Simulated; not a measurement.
Theory: DFT PBE, scalar-relativistic, plane waves, PAW. All cells share a 420 eV cutoff and Γ-centred k meshes spaced at most about 0.3 Å⁻¹ (2π included). No spin polarisation.

All energies are static (0 K, no zero-point motion).

Two forms of SiC were relaxed alike.

1.

```
Si C
1.0
     3.09177    0.00000    0.00000
    -1.54588    2.67755    0.00000
     0.00000    0.00000    5.07402
Si C
2 2
Direct
  0.33333 0.66667 0.00456
  0.66667 0.33333 0.50456
  0.33333 0.66667 0.38044
  0.66667 0.33333 0.88044
```

2.

```
Si C
1.0
     0.00000    2.18986    2.18986
     2.18986    0.00000    2.18986
     2.18986    2.18986    0.00000
Si C
1 1
Cartesian
  0.0000 0.0000 0.0000
  1.0949 1.0949 1.0949
```

Task: Which form is favoured at zero pressure, and by what margin per atom?

Result: They are level within the accuracy (3 meV/atom apart, with cell 2 the lower in these runs). Cell 1 has the wurtzite type, space group P6_3mc (No. 186), 10.5 Å³/atom and a gap of 2.31 eV on its mesh; cell 2 has the zinc blende type, space group F-43m (No. 216), 10.5 Å³/atom and a gap of 1.37 eV. Counting C atoms around Si (those within 1.25 times the shortest such distance or 1.15 times the sum of covalent radii), cell 1 and cell 2 both have Si 4. Origin: cell 1 and cell 2, each reached from a cell as deposited in COD, among other starts. Shaken at random and relaxed again, cell 1 came back. Shaken at random and relaxed again, cell 2 came back. Checks on cell 1: no imaginary mode on a 3×3×1 q mesh. Checks on cell 2: no imaginary mode at Γ (other wave vectors untested).

Kohn–Sham gaps at this level usually fall short of measured ones.

The near-degeneracy reflects how little the two structures differ locally. Both join each Si to four C through sp³ bonds, and they part only in the stacking of the Si–C bilayers, which changes the bond arrangement from staggered throughout to partly eclipsed. Partial ionicity gives wurtzite a slight electrostatic gain that offsets much of this cost, in keeping with the well-known polytypism of SiC. Since the volumes match as printed, moderate pressure probably has little leverage on the balance.

The gap is far more sensitive to stacking, at 2.31 eV in the wurtzite form against 1.37 eV in zinc blende, the same order as in experiment. The valence edge is mainly C 2p in both, whereas the lowest conduction state of the cubic form spreads along open interstitial channels. Hexagonal stacking interrupts these channels, which probably confines that state and raises its energy. The comparison doesn't settle the ground state of SiC, as the common longer-period hexagonal polytypes lie outside it.
